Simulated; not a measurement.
Set up this calculation, as the native input.

```yaml
Task: band structure
Functional: PBE
Potentials_or_basis: built-in PAW
Cutoff: "420 eV (not typed: the program's choice for these potentials)"
k_mesh: 6 × 6 × 5
Occupations: fermi-dirac, width 0.05 eV
Spin: no spin polarisation
Path: "[[\"G\", \"M\", \"K\", \"G\", \"A\", \"L\", \"H\", \"A\"], [\"L\", \"M\"], [\"K\", \"H\"]]"
Points_for_each_segment_of_the_path: 10
```

The system is SiO2.

```
Si O
1.0
     4.91656    0.00000    0.00000
    -2.45828    4.25786    0.00000
     0.00000    0.00000    5.43163
Si O
3 6
Direct
  0.46880 0.00000 0.66667
  0.53120 0.53120 0.00000
  0.00000 0.46880 0.33333
  0.73144 0.14454 0.45218
  0.85546 0.58690 0.11885
  0.41310 0.26856 0.78551
  0.26856 0.41310 0.21449
  0.58690 0.85546 0.88115
  0.14454 0.73144 0.54782
```

The cell comes from a database or a generator and needn't be the stable form of this composition.

These files were run (other wordings do the same):

input.yaml

```yaml
crystal:
  lattice:
    - [4.9165578074, 0.0, 0.0]
    - [-2.4582789037, 4.2578639604, 0.0]
    - [0.0, 0.0, 5.4316252501]
  atoms:
    - { symbol: Si, position: [0.46879823, 0.0, 0.6666666667] }
    - { symbol: Si, position: [0.53120177, 0.53120177, 0.0] }
    - { symbol: Si, position: [0.0, 0.46879823, 0.3333333333] }
    - { symbol: O, position: [0.73143979, 0.14453836, 0.4521804] }
    - { symbol: O, position: [0.85546164, 0.58690143, 0.1188470667] }
    - { symbol: O, position: [0.41309857, 0.26856021, 0.7855137333] }
    - { symbol: O, position: [0.26856021, 0.41309857, 0.2144862667] }
    - { symbol: O, position: [0.58690143, 0.85546164, 0.8811529333] }
    - { symbol: O, position: [0.14453836, 0.73143979, 0.5478196] }
hamiltonian:
  xc: pbe
  pseudopotentials: { kind: paw }
kpoints:
  mp_grid: { grid: [6, 6, 5] }
  band_path:
    path:
      - [[0.0, 0.0, 0.0], [0.5, 0.0, 0.0], [0.3333333333, 0.3333333333, 0.0], [0.0, 0.0, 0.0], [0.0, 0.0, 0.5], [0.5, 0.0, 0.5], [0.3333333333, 0.3333333333, 0.5], [0.0, 0.0, 0.5]]
      - [[0.5, 0.0, 0.5], [0.5, 0.0, 0.0]]
      - [[0.3333333333, 0.3333333333, 0.0], [0.3333333333, 0.3333333333, 0.5]]
    npoints: 10
scf:
  occupations: { method: fermi_dirac, width: 0.05 }
  n_extra_bands: 22
output:
  forces: true
  stress: true
  eigenvalues: true
  fatbands: false
```

Potentials or basis: built-in PAW.

Launch:

```bash
$ dft run input.yaml --threads 4 --pin off --max-ram 11264MiB --backend cpu --events-out ev --progress --plain --runs-dir out
```

Results of the run:

```
Pressure                : 5.6 GPa
Largest force           : 0.284 eV/Å
Band gap on the k mesh  : 5.95 eV, indirect (least direct gap 6.25 eV)
Band gap along the path : 5.95 eV, indirect (least direct gap 6.23 eV)
```

Caveat: the pressure holds a Pulay correction of +0.6 GPa for the finite cutoff.

Run time: 11 s on 4 threads of Arm Neoverse V2, with other jobs on the host, peak memory 0.54 GiB.
